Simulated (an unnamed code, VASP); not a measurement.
BH3 in VASP and in the unnamed code

```
B H
1.0
     4.29060    0.00000    0.00000
     0.00000    6.18906    0.00000
    -2.76698    0.00000    5.54079
B H
4 12
Direct
  0.85751 0.45619 0.35538
  0.14249 0.95619 0.14462
  0.14249 0.54381 0.64462
  0.85751 0.04381 0.85538
  0.61322 0.34882 0.32868
  0.38678 0.84882 0.17132
  0.38678 0.65118 0.67132
  0.61322 0.15118 0.82868
  0.91219 0.50476 0.18963
  0.08781 0.00476 0.31037
  0.08781 0.49524 0.81037
  0.91219 0.99524 0.68963
  0.14112 0.36861 0.52405
  0.85888 0.86861 0.97595
  0.85888 0.63139 0.47595
  0.14112 0.13139 0.02405
```

The cell comes from a database or a generator and needn't be the stable form of this composition.

Alike in both runs: task electric field gradients; functional PBE; k mesh 7 × 5 × 5; occupations fermi-dirac, width 0.02 eV; no spin polarisation.

```csv
,VASP,unnamed code
version,VASP 6.6.1,unnamed code
potentials or method,"VASP PAW PBE potentials, release 64 (B, H)","plane-wave PAW, scalar-relativistic"
plane-wave cutoff (eV),520,420
valence electrons in the cell,24,24
```

The unnamed code gave:

| Quantity | Value |
| --- | --- |
| gap on the k mesh at the Fermi level (eV) | 5.26 |
| pressure (GPa) | 1.5 |
| largest component of the traceless stress (GPa) | 0.22 |
| rms of the force components (eV/Å) | 0.069 |
| Vzz of the field gradient on the site that differs most (V/Å²) | 28.4 |

Problem. Which values does VASP return?

Solution. gap on the k mesh at the Fermi level (eV): 5.26; pressure (GPa): 1.3; largest component of the traceless stress (GPa): 0.21; rms of the force components (eV/Å): 0.072; Vzz of the field gradient on the site that differs most (V/Å²): 32.1.

Atom by atom the forces differ by 0.004 eV/Å (rms over components).

Caveats: an odd mesh through Γ misses points on the zone boundary, where band edges often lie. A hybrid or GW would open this gap; PBE tends to underestimate it.

Run times:

- unnamed code: 13 s of wall time on 1 thread of an Arm Neoverse V2, started by `dft run input.yaml --threads 1 --pin off --max-ram 2560MiB --backend cpu --events-out ev --progress --plain --runs-dir out`.

Each time is that of a single run on a host shared with other jobs, which can slow it. A run may also have computed things that aren't shown. The unnamed code was a development build.
